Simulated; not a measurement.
Te₂Au: course of a relaxation

Level of theory: DFT PBE, scalar-relativistic, plane waves, PAW. Run with 420 eV cutoff, 12×12×8 k-mesh, Gaussian smearing of 0.10 eV, no spin polarisation.

What was changed in CuTe2: Cu → Au on all its sites, cell and atoms relaxed.

A cell with an odd number of electrons and no spin polarisation is a metal by construction and may be lower with spin. Spin–orbit coupling is left out, which can shift energies with elements as heavy as these.

Input:

```yaml
crystal:
  lattice:
    - [4.2324698047, 0.0, 0.0]
    - [-2.1162349024, 3.6654263716, 0.0]
    - [0.0, 0.0, 5.1429389738]
  atoms:
    - { symbol: Au, position: [0.0, 0.0, 0.0] }
    - { symbol: Te, position: [0.3333333333, 0.6666666667, 0.2902556572] }
    - { symbol: Te, position: [0.6666666667, 0.3333333333, 0.7097443428] }
basis:
  ecutwfc: 420
kpoints:
  mp_grid: { grid: [12, 12, 8] }
hamiltonian:
  xc: pbe
scf:
  occupations: { method: gaussian, width: 0.1 }
output:
  forces: true
  stress: true
  eigenvalues: true
relax:
  adjacent_minimum: "off"
  f_tol: 0.01
  max_steps: 60
  cell: { stress_tol: 0.1 }
```

F is the free energy. Steps run on the plane waves of an earlier cell, but the last one, and at times one on the way, on a freshly chosen basis, so a repeated geometry can differ a little in energy.

Steps:

```
step F − F(1) (eV) largest force component (eV/Å) V (Å³/atom) P (GPa)
   1         0.0000                           0.064       26.596     0.08
   2        -0.0003                           0.070       26.741    -0.06
   3        -0.0011                           0.001       26.681    -0.02
   4        -0.0012                           0.001       26.681    -0.02
```

Relaxed structure:

```xyz
3
Lattice="4.2244 0.0000 0.0000 -2.1122 3.6585 0.0000 0.0000 0.0000 5.1792" Properties=species:S:1:pos:R:3 pbc="T T T"
Au    0.0000    0.0000    0.0000
Te    0.0000    2.4390    1.4948
Te    2.1122    1.2195    3.6844
```

The structure is trigonal, space group P-3m1 (No. 164). Conventional cell: a = 4.224 Å, b = 4.224 Å, c = 5.179 Å, α = 90.00°, β = 90.00°, γ = 120.00°. Around Au (site symmetry -3m) lie 6 Te at 2.86 Å. Around Te (site symmetry 3m) lie 3 Au at 2.86 Å and 3 Te at 3.28 Å.

The run converged. The run took of the order of 60 core-seconds.